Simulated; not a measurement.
Runs of the program on TiCo. The structure is cubic, space group Pm-3m (No. 221). Conventional cell: a = 2.986 Å, b = 2.986 Å, c = 2.986 Å, α = 90.00°, β = 90.00°, γ = 90.00°. Co (site symmetry m-3m) is surrounded by 8 Ti at 2.59 Å. Ti (site symmetry m-3m) is surrounded by 8 Co at 2.59 Å. The cell comes from a database or a generator and needn't be the stable form of this composition.

```tsv
task	level	cell	cutoff (eV)	pressure (GPa)	moment (μB)
band structure	r2SCAN	as given	279	(a)	0.87
single point	PBEsol	strain_shear_xy = 0	279	-8.1	0.73
band structure	PBEsol	as given	279	-8.1	0.73
band structure	PBE	as given	279	(b)	0.83
band structure	LDA	as given	278	-14.7	0.49
```

Alike in all rows: potentials or basis all-electron LAPW, scalar-relativistic; spin collinear, ferromagnetic start; k mesh 9 × 9 × 9; smearing fermi-dirac 0.05 eV; basis error allowed 0.001 eV/atom.

Question: Estimate the missing entries.

Answer: (a) 0.7; (b) -0.5.

Caveats: the starting moments weren't kept (some runs).

Time and hardware: 5 timed runs behind this (inputs of 2 atoms) took 9.7 to 40 s of wall time each (median 14 s), on 2 threads of Arm Neoverse V1 or Arm Neoverse V2. The hosts were shared, so the times are rough. The program was a development build.
